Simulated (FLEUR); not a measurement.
# ZrC (Fm-3m) in FLEUR: further runs, part 2 of 2

FLEUR MaX-R8.1 (later development tree). Earlier steps stand in the parts before.

## Step 3: Equation of state, SCAN, 12.43 Å³/atom (volume scaled by 0.94)

Changes to inp.xml since step 2:

```diff
@@ -6,3 +6,3 @@
    <calculationSetup>
-      <cutoffs Kmax="4.42" Gmax="13.7" GmaxXC="13.7" numbands="0"/>
+      <cutoffs Kmax="4.56" Gmax="14.1" GmaxXC="14.1" numbands="0"/>
       <scfLoop itmax="80" minDistance="0.0001" maxIterBroyd="30" imix="Anderson" alpha="0.05" precondParam="0.0" spinf="2.0" sdNocoIR="T"/>
@@ -27,3 +27,3 @@
       <xi:include xmlns:xi="http://www.w3.org/2001/XInclude" href="sym.xml"> </xi:include>
-      <bulkLattice scale="1.0">
+      <bulkLattice scale="0.9795861087">
          <bravaisMatrix>
@@ -37,3 +37,3 @@
       <species name="Zirconium (Zr)" element="Zr" atomicNumber="40">
-         <mtSphere radius="2.51" gridPoints="829" logIncrement="0.015"/>
+         <mtSphere radius="2.43" gridPoints="829" logIncrement="0.015"/>
          <atomicCutoffs lmax="10" lnonsphr="10"/>
@@ -53,3 +53,3 @@
       <species name="Carbon (C)" element="C" atomicNumber="6">
-         <mtSphere radius="1.63" gridPoints="539" logIncrement="0.019"/>
+         <mtSphere radius="1.58" gridPoints="539" logIncrement="0.019"/>
          <atomicCutoffs lmax="8" lnonsphr="8"/>
```

Potentials or basis: all-electron, FLAPW.

Run with:

```
$ inpgen -f crystal.txt -profile fastHighL
$ # inp.xml edited to the form shown
$ fleur_MPI
```

It took 45 s on 1 thread of Arm Neoverse V1, shared host; peak memory 0.09 GiB.

Results (log left out):

```
Free energy                                           : -98992.9745 eV
Band gap on the k mesh                                : none (metal or under the smearing width)
Valence electrons inside the program's atomic spheres : Zr 9.68; C 2.65 (radii Zr 2.43, C 1.58 bohr)
```

Caveat: the meta-GGA is that of a development version, with a GGA for the radial functions and cores and without core tails.

## Step 4: Equation of state, SCAN, 12.70 Å³/atom (volume scaled by 0.96)

Changes to inp.xml since step 3:

```diff
@@ -27,3 +27,3 @@
       <xi:include xmlns:xi="http://www.w3.org/2001/XInclude" href="sym.xml"> </xi:include>
-      <bulkLattice scale="0.9795861087">
+      <bulkLattice scale="0.9864848297">
          <bravaisMatrix>
```

Run with:

```
$ inpgen -f crystal.txt -profile fastHighL
$ # inp.xml edited to the form shown
$ fleur_MPI
```

Wall time 46 s (1 thread of Arm Neoverse V1, shared host); peak memory 0.09 GiB.

The run converged. Its results:

```
Free energy                                           : -98993.0039 eV
Band gap on the k mesh                                : none (metal or under the smearing width)
Valence electrons inside the program's atomic spheres : Zr 9.64; C 2.63 (radii Zr 2.43, C 1.58 bohr)
```

Caveat: the meta-GGA is that of a development version, with a GGA for the radial functions and cores and without core tails.

## Step 5: Equation of state, SCAN, 13.23 Å³/atom

Changes to inp.xml since step 4:

```diff
@@ -27,3 +27,3 @@
       <xi:include xmlns:xi="http://www.w3.org/2001/XInclude" href="sym.xml"> </xi:include>
-      <bulkLattice scale="0.9864848297">
+      <bulkLattice scale="1.0000000000">
          <bravaisMatrix>
```

Run with:

```
$ inpgen -f crystal.txt -profile fastHighL
$ # inp.xml edited to the form shown
$ fleur_MPI
```

Wall time 49 s (1 thread of Arm Neoverse V1, shared host); peak memory 0.09 GiB.

It converged, with:

```yaml
Free_energy: -98993.0100 eV
Band_gap_on_the_k_mesh: none (metal or under the smearing width)
Valence_electrons_inside_the_program's_atomic_spheres: Zr 9.57; C 2.60 (radii Zr 2.43, C 1.58 bohr)
```

Caveat: the meta-GGA is that of a development version, with a GGA for the radial functions and cores and without core tails.

## Step 6: Equation of state, SCAN, 13.76 Å³/atom (volume scaled by 1.04)

Changes to inp.xml since step 5:

```diff
@@ -27,3 +27,3 @@
       <xi:include xmlns:xi="http://www.w3.org/2001/XInclude" href="sym.xml"> </xi:include>
-      <bulkLattice scale="1.0000000000">
+      <bulkLattice scale="1.0131594038">
          <bravaisMatrix>
```

Potentials or basis: all-electron, FLAPW.

Run with:

```
$ inpgen -f crystal.txt -profile fastHighL
$ # inp.xml edited to the form shown
$ fleur_MPI
```

It took 48 s on 1 thread of Arm Neoverse V1, shared host; peak memory 0.09 GiB.

Results (log left out):

* Free energy: -98992.9600 eV
* Band gap on the k mesh: none (metal or under the smearing width)
* Valence electrons inside the program's atomic spheres: Zr 9.50; C 2.57 (radii Zr 2.43, C 1.58 bohr)

Caveat: the meta-GGA is that of a development version, with a GGA for the radial functions and cores and without core tails.

## Step 7: Equation of state, SCAN, 14.02 Å³/atom (volume scaled by 1.06)

Changes to inp.xml since step 6:

```diff
@@ -27,3 +27,3 @@
       <xi:include xmlns:xi="http://www.w3.org/2001/XInclude" href="sym.xml"> </xi:include>
-      <bulkLattice scale="1.0131594038">
+      <bulkLattice scale="1.0196128224">
          <bravaisMatrix>
```

Run with:

```
$ inpgen -f crystal.txt -profile fastHighL
$ # inp.xml edited to the form shown
$ fleur_MPI
```

Wall time 49 s (1 thread of Arm Neoverse V1, shared host); peak memory 0.09 GiB.

The run converged. Its results:

```
Free energy                                           : -98992.9165 eV
Band gap on the k mesh                                : none (metal or under the smearing width)
Valence electrons inside the program's atomic spheres : Zr 9.48; C 2.56 (radii Zr 2.43, C 1.58 bohr)
```

Caveat: the meta-GGA is that of a development version, with a GGA for the radial functions and cores and without core tails.

## Step 8: Equation of state, SCAN

Potentials or basis: all-electron, FLAPW.

No new run: the results of the series are fitted here.

Results:

```
Equilibrium volume : 13.01 Å³/atom
Bulk modulus       : 232 GPa
```

Energy against volume, from the lowest point:
| volume (Å³/atom) | energy (meV/atom) |
| --- | --- |
| 12.434 | 17.76 |
| 12.699 | 3.10 |
| 13.228 | 0.00 |
| 13.757 | 25.04 |
| 14.022 | 46.76 |

Caveat: the meta-GGA is that of a development version, with a GGA for the radial functions and cores and without core tails.
